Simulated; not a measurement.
How much do the gradients of Mg2PbO4 depend on the method?

Cell: a computed structure from the Materials Project (it need not be an observed phase).

```cif
data_Mg2PbO4
_symmetry_space_group_name_H-M 'Pbam'
_symmetry_Int_Tables_number 55
_cell_length_a 5.3633
_cell_length_b 9.7731
_cell_length_c 3.1865
_cell_angle_alpha 90.000
_cell_angle_beta 90.000
_cell_angle_gamma 90.000
loop_
_atom_site_label
_atom_site_type_symbol
_atom_site_symmetry_multiplicity
_atom_site_Wyckoff_symbol
_atom_site_fract_x
_atom_site_fract_y
_atom_site_fract_z
Mg Mg 4 g 0.0542 0.3172 0.0000
Pb Pb 2 b 0.0000 0.0000 0.5000
O7 O 4 h 0.1739 0.7967 0.5000
O8 O 4 g 0.2651 0.0475 0.0000
```

One atom of each set is listed.

First run. Computed with an electronic-structure code: DFT, PBE, plane waves and PAW, scalar-relativistic, 420 eV cutoff, Γ-centred 5×3×8 k-points, Fermi–Dirac smearing 0.02 eV.

```csv
site,V_zz (10²¹ V/m²),η
Mg,1.50,0.90
Pb,10.38,0.58
O7,4.83,0.43
O8,-6.12,0.27
```

Second run. The same atoms and settings, except that the functional is r2SCAN and the cutoff is 500 eV.

Task: What does the second run give?

Result: 

| site | V_zz | η | change of V_zz |
| --- | --- | --- | --- |
| Mg | 1.53 | 0.87 | +0.03 |
| Pb | 10.15 | 0.64 | -0.23 |
| O7 | 4.98 | 0.42 | +0.15 |
| O8 | -6.27 | 0.28 | -0.15 |

The largest change of V_zz is on Pb, from 10.38 to 10.15. In per cent, |V_zz| changes by +2 on Mg, -2 on Pb, +3 on O (all sites that start above 0.5).

Spin–orbit coupling is left out, which by the program's warning shifts gradients at and beside heavy atoms such as Pb by some per cent, and by up to a factor of two.
For the second run: At this cell the r2SCAN pressure is -6 GPa, so with r2SCAN the cell would shrink if it were relaxed. The entry's cell may itself be off. The largest force is 0.3 eV/Å, so the atoms aren't at the calculated equilibrium and relaxing them would move these values.

Of two timed runs behind this (inputs of 14 atoms), the shorter needed 31 s of wall time and the longer 57 s, on one thread of Arm Neoverse V2. Launch command: `dft run input.yaml --threads 1 --pin off --max-ram 2560MiB --backend cpu --events-out ev --progress --plain --runs-dir out`. The hosts were shared, and the program was a development build.
